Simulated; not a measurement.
Crystal: Cu3Pd.

```
Pd Cu
1.0
     3.69000    0.00000    0.00000
     0.00000    3.69000    0.00000
     0.00000    0.00000    3.69000
Pd Cu
1 3
Direct
  0.00000 0.00000 0.00000
  0.50000 0.50000 0.00000
  0.50000 0.00000 0.50000
  0.00000 0.50000 0.50000
```

* Program: an electronic-structure code
* Task: single point
* Functional: PBEsol
* Potentials or basis: all-electron LAPW, scalar-relativistic
* Cutoff: 291 eV (chosen from the basis error)
* Basis error allowed: 0.001 eV/atom
* k mesh: 7 × 7 × 7
* Occupations: fermi-dirac, width 0.05 eV
* Spin: no spin polarisation

On this cell: pressure -4.7 GPa; largest force zero by symmetry; band gap on the k mesh none (metal or under the smearing width).

The same run follows on a disturbed copy (atoms moved at random, drawn with an rms of 0.05 Å):

```
Pd Cu
1.0
     3.69000    0.00000    0.00000
     0.00000    3.69000    0.00000
     0.00000    0.00000    3.69000
Pd Cu
1 3
Cartesian
  -0.0147 0.0297 0.0058
  1.8474 1.8594 0.0004
  1.8016 -0.0116 1.8258
  -0.0221 1.7719 1.8330
```

Question: What changes?

Answer: The energy (extrapolated to zero smearing) moves by +9.6 meV/atom; pressure -4.2 GPa; largest force 0.655 eV/Å; band gap on the k mesh none (metal or under the smearing width).

Forces in eV/Å, atoms in the order of the input:
```
Pd  -0.056 -0.581 -0.216
Cu  -0.135  0.024 -0.074
Cu   0.187 -0.086  0.168
Cu   0.004  0.643  0.123
```

Stress tensor (GPa, compression positive):
```
-4.41 -0.13  0.08
-0.13 -4.22  0.19
 0.08  0.19 -3.91
```

Of two timed runs behind this (PBEsol single point; inputs of 4 atoms), the shorter took 13 s of wall time and the longer 3.7 min, on 2 threads of Arm Neoverse V2. Launch command: `dft run input.yaml --threads 2 --pin off --max-ram 8192MiB --backend cpu --events-out ev --progress --plain --runs-dir out`. The hosts were shared with other jobs. The program was a development build.
